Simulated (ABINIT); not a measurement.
HfS in ABINIT: convergence with nband

Input of the first run (nband 10); the others differ in this setting and in those tied to it:

File run.abi:

```
pp_dirpath "./"
pseudos "Hf.GGA_PBE-JTH.xml, S.GGA_PBE-JTH.xml"

acell 3*1.0 Angstrom
rprim
     3.3851959966     0.0000000000     0.0000000000
    -1.6925979983     2.9316657298     0.0000000000
     0.0000000000     0.0000000000     3.4292359600
ntypat 2
znucl 72 16
natom 2
typat 1 2
xcart
     0.0000000000     0.0000000000     0.0000000000
     3.1985466562     1.8466817726     3.2401583906

ecut 653.073270 eV
pawecutdg 46.0

kptopt 1
ngkpt 9 9 8
nshiftk 1
shiftk 0.0 0.0 0.0

ixc -497498
usekden 1
pawxcdev 0

nband 10
occopt 6
tsmear 0.00367493

nstep 100
tolvrs 1.0e-7

iomode 3
prtwf 0
prtden 0
prteig 0
prtebands 0
enunit 1
```

Potentials or basis: JTH PAW PBE v2.0.

Command:

```sh
$ abinit run.abi > log 2>&1
```

The cell comes from a database or a generator and needn't be the stable form of this composition.

Hardware: 1 thread of Arm Neoverse V1, with other jobs on the host.

```
nband  energy less the tightest run (meV/atom)  SCF cycles  CPU time (s)  peak memory (GiB)
   10                                     0.00          11            92               0.14
   11                                     0.00           9            84               0.15
   12                                     0.00           9            91               0.15
   13                                     0.00           9            97               0.15
   14                                     0.00           9           100               0.15
   17                                     0.00           9           120               0.15
   23                                     0.00           9           160               0.16
```

Against the tightest run, the energy stays within 1 meV/atom from 10 on. The tightest run that finished is the yardstick and may itself not be fully converged.

 The run has no spin-orbit coupling, so splittings on Hf are missing.
